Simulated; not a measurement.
## Zr3Si2: competing structures

Method: DFT PBE, scalar-relativistic, plane waves, PAW. All cells share a 420 eV cutoff and Γ-centred k meshes spaced at most 0.3 Å⁻¹ (0.19 for metals, 2π included).

All energies are static (0 K, no zero-point motion). Larger cells and other orderings weren't all tried, so the list isn't exhaustive. The k mesh leaves about 4 meV/atom of noise in metals. No run is spin-polarised.

| # | started from | space group | atoms | V (Å³/atom) | ΔE (meV/atom) | gap on mesh (eV) |
| --- | --- | --- | --- | --- | --- | --- |
| 1 | database cell | P4/mbm (No. 127) | 10 | 18.7 | 0 | 0.00 |
| 2 | A-type sesquioxide type | P-3m1 (No. 164) | 5 | 20.8 | 384 | 0.00 |
| 3 | tetradymite type | R-3m (No. 166) | 5 | 21.1 | 455 | 0.00 |
| 4 | corundum type | R-3c (No. 167) | 10 | 21.2 | 467 | 0.00 |

The lowest structure: Space group P4/mbm (No. 127), tetragonal, a = 7.121 Å, c = 3.695 Å. Zr on Wyckoff site h (4 atoms of the primitive cell) is coordinated by 6 Si at 2.76–2.83 Å; around Zr on Wyckoff site a (2 atoms of the primitive cell) lie 4 Si at 2.83 Å, 8 Zr at 3.22 Å and 2 Zr at 3.69 Å; Si has 1 Si at 2.47 Å and 8 Zr at 2.76–2.83 Å. Its energy against the elements is -0.90 eV/atom. Energies over the elements count from the lowest elemental structures computed at the same level, with no empirical corrections.

```cif
data_structure
_symmetry_space_group_name_H-M 'P4/mbm'
_symmetry_Int_Tables_number 127
_cell_length_a 7.1215
_cell_length_b 7.1215
_cell_length_c 3.6949
_cell_angle_alpha 90.000
_cell_angle_beta 90.000
_cell_angle_gamma 90.000
_cell_volume 187.39
loop_
_atom_site_label
_atom_site_type_symbol
_atom_site_symmetry_multiplicity
_atom_site_Wyckoff_symbol
_atom_site_fract_x
_atom_site_fract_y
_atom_site_fract_z
_atom_site_occupancy
Zr1 Zr 4 h 0.17413 0.67413 0.50000 1
Zr2 Zr 2 a 0.00000 0.00000 0.00000 1
Si1 Si 4 g 0.62241 0.12241 0.00000 1
```

The second: Space group P-3m1 (No. 164), trigonal, a = 4.027 Å, c = 7.415 Å. Zr on Wyckoff site a (1 atom of the primitive cell) has 6 Si at 2.75 Å; Zr on Wyckoff site d (2 atoms of the primitive cell) has 3 Si at 2.62 Å; Si has 6 Zr at 2.62–2.75 Å.

Run times: 9 of the runs behind this (inputs of 2 to 10 atoms) took 1.4 s to 4 min of wall time each (median 69 s), on 1 to 2 threads of various Arm Neoverse and Intel Xeon processors (where recorded). Launch command of the longest: `dft run input.yaml --threads 1 --pin off --max-ram 2560MiB --backend cpu --events-out ev --progress --plain --runs-dir out`. Some hosts were shared, and the program was a development build.
